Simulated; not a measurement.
TiAu under changes of volume

One of the cells (17.588 Å³/atom); the others are scaled copies at fixed shape and fractional positions:

```xyz
2
Lattice="2.9865 0.0000 0.0000 -1.4932 2.5864 0.0000 0.0000 0.0000 4.5540" Properties=species:S:1:pos:R:3 pbc="T T T"
Au    0.0000    1.7242    2.2770
Ti    0.0000    0.0000    0.0000
```

Measurements of this composition are mostly on another form, of space group No. 51.

| Quantity | Value |
| --- | --- |
| Program | unnamed code |
| Functional | LDA |
| Potentials or basis | all-electron LAPW, scalar-relativistic |
| Cutoff | 237 eV (chosen from the basis error) |
| Basis error allowed | 0.001 eV/atom |
| k mesh | 10 × 10 × 6 |
| Occupations | fermi-dirac, width 0.05 eV |
| Spin | no spin polarisation |

```tsv
volume (Å³/atom)	energy over the lowest point (meV/atom)	pressure (GPa)
16.533	0.00	-3.6
16.884	11.39	-6.5
17.236	28.82	-9.1
17.588	51.52	-11.4
17.940	78.85	-13.3
18.291	110.22	-15.1
18.643	?	?
```

Question: What does the run at 18.643 Å³/atom give?

Answer: Energy over the lowest point 145.13 meV/atom; pressure -16.6 GPa.

Worked out: A Birch-Murnaghan fit of order 3 (a polynomial in V^(-2/3)) to the other rows has its minimum at 16.14 Å³/atom, just outside them, with B0 = V·E''(V) = 163 GPa and B' = 4.8 at fixed shape and positions, which overstates the stiffness. It gives 145.26 meV/atom at 18.643 Å³/atom, against the run's 145.13, and -dE/dV = -16.7 GPa, against -16.6.

Energies are extrapolated to zero smearing.

Cost: 7 timed runs behind this (LDA single point; inputs of 2 atoms) took 31 to 33 s of wall time each (median 32 s), on one thread of Arm Neoverse V2. Launch command: `dft run input.yaml --threads 1 --pin off --max-ram 3072MiB --backend cpu --events-out ev --progress --plain --runs-dir out`. The hosts were shared, and the program was a development build.
